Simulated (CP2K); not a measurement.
## TiRu in CP2K: the effect of functional

The system is TiRu.

```
CELL_PARAMETERS angstrom
3.06700 0.00000 0.00000
0.00000 3.06700 0.00000
0.00000 0.00000 3.06700
ATOMIC_POSITIONS crystal
Ru 0.00000 0.00000 0.00000
Ti 0.50000 0.50000 0.50000
```

Alike in all runs:

```yaml
Program: CP2K 2026.2
Potentials_or_basis: POTENTIAL_UZH Ru GTH-PBE-q16, Ti GTH-PBE-q12; TZVP-MOLOPT-PBE-GTH basis
Density_cutoff: 9184 eV
k_mesh: 9 × 9 × 9
Occupations: fermi-dirac, width 0.05 eV
Spin: no spin polarisation
```

```tsv
functional	pressure (GPa)
PBE	4.3
LDA	-7.9
PBEsol	-3.0
revPBE	7.1
PW91	4.4
HLE16	-36.4
MS2	?
```

Problem. What does the run with functional MS2 give?

Solution. Pressure 0.5 GPa.

Caveats: the basis of atomic orbitals isn't converged, which shifts pressures, moduli and gaps; the potentials were made for another functional, which shifts forces and pressure (some runs); the potentials were made for a functional far from this one (some runs); the cell as given lies far from equilibrium (some runs).

Cost: 7 timed runs behind this (inputs of 2 atoms) took 63 s to 2.8 min of wall time each (median 67 s), on one thread of AMD EPYC 9R45 (Zen 5). The hosts were shared, so the times are rough.
